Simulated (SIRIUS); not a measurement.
## AlAs under changes of volume

One of the cells (22.813 Å³/atom); the others are scaled copies at fixed shape and fractional positions:

```
CELL_PARAMETERS angstrom
4.00239 0.00000 0.00000
-2.00120 3.46617 0.00000
0.00000 0.00000 6.57780
ATOMIC_POSITIONS crystal
As 0.66667 0.33333 0.87532
As 0.33333 0.66667 0.37532
Al 0.66667 0.33333 0.50068
Al 0.33333 0.66667 0.00068
```

Measurements of this composition are mostly on another form, of space group No. 216.

* Program: SIRIUS 7.12.0
* Functional: LDA
* Potentials or basis: all-electron FP-LAPW
* Cutoff: 184 eV
* Basis: apw+lo standard
* k mesh: 8 × 8 × 4
* Occupations: fermi-dirac, width 0.05 eV
* Spin: no spin polarisation

| volume (Å³/atom) | energy over the lowest point (meV/atom) | gap on the mesh (eV) |
| --- | --- | --- |
| 21.445 | ? | ? |
| 21.901 | 1.60 | 1.63 |
| 22.357 | 0.00 | 1.65 |
| 22.813 | 2.83 | 1.66 |
| 23.270 | 9.49 | 1.60 |
| 23.726 | 19.64 | 1.51 |
| 24.182 | 32.89 | 1.36 |

What does the run at 21.445 Å³/atom give?

Energy over the lowest point 7.87 meV/atom; gap on the mesh 1.62 eV.

Worked out: A Birch-Murnaghan fit of order 3 (a polynomial in V^(-2/3)) to the other rows has its minimum at 22.29 Å³/atom with B0 = V·E''(V) = 76 GPa and B' = 4.6 at fixed shape and positions, which overstates the stiffness. It gives 8.06 meV/atom at 21.445 Å³/atom, against the run's 7.87. A parabola through the other rows of the gap, of slope 5.58 eV per unit of ln V there, extrapolates to 1.53 eV, against the run's 1.62.

Energies are extrapolated to zero smearing.

A mesh can miss the band edges. Spin-orbit coupling on As is left out.

Run times: 7 timed runs behind this (LDA equation of state; inputs of 4 atoms) took 2 to 2.9 min of wall time each (median 2.6 min), on one thread of AMD EPYC 7R43 (Zen 3). The hosts were shared with other jobs, which can slow a run.
